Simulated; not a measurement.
**SiC with Mn replacing C: field gradients at two levels of theory**

Cell: a supercell of SiC (zinc blende type, F-43m) built from a COD entry, with the ions relaxed around the defect (PBE).

```cif
data_MnSi27C26
_symmetry_space_group_name_H-M 'F-43m'
_symmetry_Int_Tables_number 216
_cell_length_a 13.0740
_cell_length_b 13.0740
_cell_length_c 13.0740
_cell_angle_alpha 90.000
_cell_angle_beta 90.000
_cell_angle_gamma 90.000
loop_
_atom_site_label
_atom_site_type_symbol
_atom_site_symmetry_multiplicity
_atom_site_Wyckoff_symbol
_atom_site_fract_x
_atom_site_fract_y
_atom_site_fract_z
Si1 Si 16 e 0.4075 0.0925 0.4075
Si3 Si 24 g 0.7500 0.0833 0.7500
Si5 Si 48 h 0.7498 0.9167 0.5833
Si14 Si 4 d 0.7500 0.7500 0.7500
Si18 Si 16 e 0.0834 0.5834 0.9166
Mn Mn 4 a 0.5000 0.0000 0.5000
C29 C 48 h 0.6694 0.9992 0.6694
C32 C 16 e 0.8334 0.8334 0.6666
C36 C 16 e 0.1668 0.6668 0.8332
C42 C 24 f 0.0000 0.6668 0.0000
```

One atom of each set is listed; the run and its k-mesh use a cell of 54 atoms with edges of 9.24, 9.24, 9.24 Å.

First run. Level of theory: DFT, PBE, plane waves and PAW, scalar-relativistic, collinear spin, 420 eV cutoff, Γ-centred 3×3×3 k-points, Fermi–Dirac smearing 0.01 eV, cell charge -1. Start moments as typed (μB): 4 on each Mn, none on the rest.

```tsv
site	V_zz (10²¹ V/m²)	η	m (μB)
Si1	-3.69	0.00	0.00
Si3	-0.92	0.46	0.00
Si5	-0.30	0.93	0.00
Si18	-0.020	0.00	0.00
Mn	0.00	–	0.00
C29	0.47	0.73	0.00
C32	0.091	0.00	0.00
C36	0.024	0.00	0.00
C42	-0.075	0.28	0.00
```

Second run. The same atoms and settings, except that a Hubbard term is added (U = 3.9 eV on Mn d).

(1) What does the second run give?

Results:

(1) 

```tsv
site	V_zz	η	change of V_zz	m (μB)
Si1	-2.88	0.00	+0.81	-0.02
Si3	-0.98	0.02	-0.06	0.00
Si5	0.23	0.30	–	0.00
Si18	-0.055	0.00	-0.03	0.00
Mn	0.00	–	0.00	2.08
C29	0.36	0.12	-0.11	0.01
C32	0.032	0.00	-0.06	0.00
C36	-0.033	0.00	-0.06	0.00
C42	0.068	0.78	–	0.00
```

The largest change of V_zz along a kept axis is on Si1, from -3.69 to -2.88. In per cent, |V_zz| changes by -22 on Si (all sites that start above 2). Where |V_zz| stays above 0.1 and the axes keep their order, η moves most on C29, from 0.73 to 0.12. V_zz changes sign on C36 (same axis). On Si5, C42 the largest principal value lies along another axis in the second run, so the two V_zz can't be compared directly. Other sites without a gradient aren't listed. The absolute magnetisation of the cell goes from 0.0 to 3.1 μB.

The defect repeats with the cell of 54 atoms, so it feels its images: sites between two images don't show the values beside a lone defect, and zeros or small values of η there can come from the images' arrangement. A uniform background compensates the cell's charge.
For the first run: The relaxation keeps the site symmetry -43m of the start, so the impurity can't leave its site; a start off the site could end lower. With a gap of 0.5 eV on this mesh, small gradients can still move by 0.1 × 10²¹ V/m² or more as the k-mesh gets denser. The cell keeps the host's lattice, where the PBE pressure is 7 GPa (in a charged cell this depends on the convention for the mean potential). The start moments die out, and the run ends without spin.
For the second run: The relaxation keeps the site symmetry -43m of the start, so the impurity can't leave its site; a distortion that would localise the partly filled state isn't explored. The defect cell has no gap above 0.1 eV on its mesh, so the values can hang on the smearing and the k-mesh. The cell keeps the host's lattice, where the PBE+U pressure is 8 GPa (in a charged cell this depends on the convention for the mean potential).

Of two timed runs behind this (inputs of 54 atoms), the shorter took 1.8 min of wall time and the longer 3.1 min, on 4 threads of Arm Neoverse V1. Launch command: `dft run input.yaml --threads 4 --pin off --max-ram 8192MiB --backend cpu --events-out ev --progress --plain --runs-dir out`. The machines were shared with other jobs. The program was a development build.
